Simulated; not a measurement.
# LaI (P6_3/mmc): exact exchange against the cheap answer (a further series)

The task here is to estimate one member of a computed series from the others.

Program: an electronic-structure code. Level of theory: DFT at several levels, plane waves, PAW. These are calculated values, not measurements.

3 further runs of the same task are left out: 1 for a known fault of the program, 1 that didn't finish, 1 set aside as unsound or not needed.

## Starting point

It takes space group P6_3/mmc (No. 194, hexagonal). Conventional cell: a = 3.938 Å, b = 3.938 Å, c = 9.667 Å, α = 90.00°, β = 90.00°, γ = 120.00°. Around La (site symmetry -3m) lie 6 I at 3.32 Å. I (site symmetry -6m2) has 6 La at 3.32 Å as nearest neighbours.

Structure file:

```
La I
1.0
     3.93830    0.00000    0.00000
    -1.96915    3.41067    0.00000
     0.00000    0.00000    9.66717
La I
2 2
Direct
  0.00000 0.00000 0.00000
  0.00000 0.00000 0.50000
  0.33333 0.66667 0.25000
  0.66667 0.33333 0.75000
```

At PBE, an earlier run found 1.10 GPa for this cell of 32.463 Å³/atom (8×8×4 mesh), metallic.

The cell stays fixed from here on.

Levels to run, all on a 6×6×2 mesh: HSE06 form (fraction 0.5); PBE0 form (fraction 0.05); HSE06 form (fraction 0.15). Hardware: 4 threads of Arm Neoverse V2, shared host.

An earlier series ran PBE on this mesh: volume 32.463 Å³/atom, pressure 1.01 GPa, no gap.

Set-up of the first run:

input.yaml reads:

```yaml
crystal:
  lattice:
    - [3.9383017112, 0.0, 0.0]
    - [-1.9691508556, 3.4106693297, 0.0]
    - [0.0, 0.0, 9.6671704078]
  atoms:
    - { symbol: La, position: [0.0, 0.0, 0.0] }
    - { symbol: La, position: [0.0, 0.0, 0.5] }
    - { symbol: I, position: [0.3333333333, 0.6666666667, 0.25] }
    - { symbol: I, position: [0.6666666667, 0.3333333333, 0.75] }
basis:
  ecutwfc: 420
  ecutrho_ratio: 4
kpoints:
  mp_grid: { grid: [6, 6, 2] }
hamiltonian:
  xc: { preset: hse06, exx: { coeff: 0.5, omega: 0.20787 } }
scf:
  occupations: { method: gaussian, width: 0.05 }
  n_extra_bands: 13
output:
  forces: true
  stress: true
  eigenvalues: true
  populations: true
  hubbard: { sites: [{ species: La, l: f }] }
  dos: { projected: true, de: 0.02 }
```

Launch:

```bash
$ dft run input.yaml --threads 4 --pin off --max-ram 6144MiB --backend cpu --events-out ev --progress --plain --runs-dir out
```

Steps of the session up to this table: HSE06 form (fraction 0.5); PBE0 form (fraction 0.05); HSE06 form (fraction 0.15).

One of the session's tables, all rows but one given; the rest of the session is left out.

It belongs to the step «The sweep». 

```
                     level  pressure (GPa)
      PBE (earlier series)             1.0
 HSE06 form (fraction 0.5)               ?
 PBE0 form (fraction 0.05)             0.8
HSE06 form (fraction 0.15)             0.6
```

Q: Estimate the row for HSE06 form (fraction 0.5) from the others.

**Answer.** pressure (GPa): -0.2. In the column «pressure (GPa)» it is the lowest.

Every hybrid shown leaves the cell metallic on this mesh. «metal» means no gap on the mesh; bands that overlap can still move apart without opening one. Gaps are over this coarse mesh alone, and total energies of different levels can't be compared. The program warned that the SCF threshold is loose for the stress of this hybrid run. For a metal under a hybrid functional this mesh is coarse.

Caveats from the session: Warnings in the runs' records: filled band counts differ across k points, stress scf threshold loose, stress exchange threshold loose.

Timing: 5 timed runs behind this (inputs of 4 atoms) needed 2.1 to 48 s of wall time each (median 35 s), on 4 threads of Arm Neoverse V2. For example: PBE single point, 2.1 s; PBE fixed-volume relaxation, 7.3 s. Each time covers all that its run computed. The machines were shared, so the times are rough. The program was a development build.
